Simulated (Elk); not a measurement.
# HoCd (Pm-3m): Kerr rotation and ellipticity

```
CELL_PARAMETERS angstrom
3.70492 0.00000 0.00000
0.00000 3.70492 0.00000
0.00000 0.00000 3.70492
ATOMIC_POSITIONS crystal
Ho 0.50000 0.50000 0.50000
Cd 0.00000 0.00000 0.00000
```

The geometry is a structure from the Materials Project, held fixed and not relaxed.

Functional, mesh and filling: LDA, 8×8×8 k mesh, Fermi–Dirac smearing of 0.1 eV. Elk is version 11.2.3 with local patches, all-electron APW+lo. Site moments are integrated in spheres about the atoms. Seed fields start moments on Ho1↑.

Spin–orbit coupling is on, with moments along z. The ground state is converged again, to looser thresholds, on a 12×12×12 mesh, where the moments are read and the optical conductivity of independent particles is summed with a Lorentzian width of 0.4 eV and a Drude term of the same width. θ + iε = −σxy/(σxx √(1 + 4πiσxx/ω)) for light along z, polarised along x, and the spin magnetisation along +z, which has the majority spins' angular momentum along −z.

Site moments (μB): Ho1 3.35, Cd2 -0.01. Cell moment 3.36 μB. Orbital moments in the spheres (μB, signed like the spin moments): Ho1 +4.499, Cd2 -0.001.

Problem. Where is the Kerr rotation largest under 7 eV, and what does the spectrum look like?

Solution. -0.30° at 6.4 eV.
| ħω (eV) | rotation θ (°) | ellipticity ε (°) | Re σxx (10¹⁵ s⁻¹) | ω Im σxy (10³⁰ s⁻²) |
| --- | --- | --- | --- | --- |
| 0.40 | -0.061 | +0.051 | 6.10 | +0.038 |
| 0.70 | -0.128 | +0.040 | 4.97 | +0.100 |
| 1.00 | -0.179 | -0.060 | 4.26 | +0.146 |
| 1.30 | -0.098 | -0.170 | 3.81 | +0.086 |
| 1.60 | +0.046 | -0.176 | 3.57 | -0.017 |
| 1.90 | +0.114 | -0.055 | 3.48 | -0.078 |
| 2.20 | +0.064 | -0.016 | 3.47 | -0.047 |
| 2.49 | +0.107 | -0.001 | 3.46 | -0.088 |
| 2.79 | +0.072 | +0.072 | 3.51 | -0.082 |
| 3.09 | +0.036 | +0.040 | 3.62 | -0.046 |
| 3.39 | +0.107 | +0.038 | 3.53 | -0.119 |
| 3.69 | +0.119 | +0.128 | 3.37 | -0.140 |
| 3.99 | +0.057 | +0.194 | 3.35 | -0.080 |
| 4.29 | +0.002 | +0.188 | 3.17 | +0.003 |
| 4.59 | -0.016 | +0.196 | 2.89 | +0.039 |
| 4.89 | -0.081 | +0.200 | 2.68 | +0.107 |
| 5.19 | -0.113 | +0.131 | 2.53 | +0.123 |
| 5.49 | -0.047 | +0.104 | 2.45 | +0.054 |
| 5.79 | -0.015 | +0.177 | 2.40 | +0.029 |
| 6.09 | -0.126 | +0.274 | 2.39 | +0.132 |
| 6.39 | -0.302 | +0.127 | 2.45 | +0.294 |
| 6.68 | -0.156 | -0.061 | 2.48 | +0.153 |
| 6.98 | -0.024 | +0.020 | 2.25 | +0.029 |

Elk makes no search for lower states. An unnamed-code run of the same cell ends with similar spin moments, but no second code checked the orbital moments or the optical spectrum, which moves with the basis, the empty states and the mesh. Without U a semilocal functional puts the f levels too near the Fermi level, which can change moments and the order of magnetic states; site and cell moments are spin moments. With open f shells a run can end in a state that isn't the lowest. Elk adds the coupling by second variation, which makes splittings of heavy p states low. The state reached may lie above the lowest one, so it isn't offered as the ground state. None of this fixes the real material's magnetic order: only patterns that fit the cell were computed, at zero temperature, with a functional that can overstate moments.

Run time: the Elk run behind this (2 atoms in its input) needed 7 min on 2 threads of Arm Neoverse V1. Command: `OMP_NUM_THREADS=2 elk`. The host was shared with other jobs, which can slow a run.
